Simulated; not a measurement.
## What strain does to RbCl (Pm-3m)

A 2-atom cell of RbCl from a published structure, relaxed with r2SCAN. The symmetry is Pm-3m (No. 221, cubic); a = 3.932 Å in the conventional setting, 30.41 Å³ an atom. Around Rb lie 8 Cl at 3.41 Å; around Cl lie 8 Rb at 3.41 Å.

The axes x, y and z are those of this cell:
```
Rb Cl
1.0
     3.93246    0.00000    0.00000
     0.00000    3.93246    0.00000
     0.00000    0.00000    3.93246
Rb Cl
1 1
Cartesian
  0.0000 0.0000 0.0000
  1.9662 1.9662 1.9662
```

Unstrained: The PBE gap is indirect, 4.983 eV (M to Γ), below the direct gap of 5.074 eV at Γ. r2SCAN gives an indirect gap of 5.761 eV, from M to Γ; the least direct gap is 5.853 eV at Γ. With HSE06 the valence top lies at M and the conduction bottom at Γ, 6.323 eV higher; the smallest vertical gap, at Γ, is 6.420 eV. Meshes: PBE 6×6×6, r2SCAN 6×6×6, HSE06 4×4×4. Strains are changes of length per length, and xy shears are angles. After each strain the atoms were relaxed again with r2SCAN within the symmetry that the strain leaves, so tilts or polar shifts that break it weren't tested; points keep the names that they have in the unstrained zone. No spin polarisation; the structure comes from an open crystallographic database, the properties from the calculation.

Changes of the least gap in eV (an overlap counts as a negative gap):
```
                                      strain  volume change (%)  space group     PBE  r2SCAN   HSE06  energy rise, r2SCAN (meV/atom)
xy shear, engineering strain (angle) +2.54 %                0.0         Cmmm  +0.000  +0.000  +0.001                             0.6
                    uniaxial +4.52 % along y               +4.5       P4/mmm  -0.278  -0.300  -0.296                             8.1
```

Xy shear, engineering strain (angle) +2.54 %. HSE06: the gap goes from 6.323 to 6.324 eV (+0.001 eV). Stress change with r2SCAN, compression positive: xx +0.02, yy +0.02, zz +0.02, xy -0.23 GPa.

Uniaxial +4.52 % along y, other directions held. HSE06: the gap goes from 6.323 to 6.027 eV (-0.296 eV). Stress change with r2SCAN, compression positive: xx -0.30, yy -1.85, zz -0.30 GPa.

The meshes of the hybrids are coarse, so their gaps aren't converged to the digits shown.

Wall-clock times with 2 atoms in the input: PBE single point (3 runs), 0.63 to 1.7 s each; r2SCAN single point (3 runs), 1.4 to 3.8 s each; HSE06 single point (3 runs), 9.8 to 21 s each. They ran on 4 threads of Arm Neoverse N1 or Arm Neoverse V1. Launch command of the longest: `dft run input.yaml --threads 4 --pin off --max-ram 3686MiB --backend cpu --events-out ev --progress --plain --runs-dir out`. The times give a sense of scale, and aren't a controlled comparison. The hosts were shared, and the program was a development build.
